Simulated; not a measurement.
Runs of the program on TiH2. It takes space group I4/mmm (No. 139, tetragonal). The conventional cell has a = 3.193 Å, b = 3.193 Å, c = 4.267 Å, α = 90.00°, β = 90.00°, γ = 90.00°. Around Ti (site symmetry 4/mmm) lie 8 H at 1.92 Å. Around H (site symmetry -4m2) lie 4 Ti at 1.92 Å and 2 H at 2.13 Å.

| task | level | cell | smearing | gap on the mesh (eV) | pressure (GPa) |
| --- | --- | --- | --- | --- | --- |
| single point | PBE | as given | gaussian 0.02 eV | none | -1.1 |
| relaxation of cell and atoms | BLYP+D3(BJ) | relaxed | fermi-dirac 0.02 eV | - | 0.0 |
| density of states | LDA | as given | gaussian 0.1 eV | none | (a) |
| single point | LDA | as given | gaussian 0.05 eV | none | -9.0 |

Alike in all rows: potentials or basis built-in PAW; no spin polarisation; k mesh 12 × 12 × 12; cutoff (eV) 420.

Problem. Estimate the missing entries.

Solution. (a) -8.9.

Caveats: the PAW data sets come from PBE, with cores solved anew for the run's functional, which leaves a small shift of forces and pressure (some runs); the plane-wave basis is chosen anew once the cell has moved, so the energies of steps on either side of that aren't comparable (some runs).

A gap of «none» marks a metal or a gap under the smearing width.

Run times: 4 timed runs behind this (inputs of 3 atoms) took 2.5 to 42 s of wall time each, on 1 to 2 threads of Intel Xeon at 2.3 GHz or Intel Xeon at 2.5 GHz (Skylake/Cascade Lake). For example: PBE single point, 2.5 s on one thread; BLYP+D3(BJ) cell relaxation, 42 s on 2 threads. Each time covers all that its run computed. The hosts were shared, so the times are rough. The program was a development build.
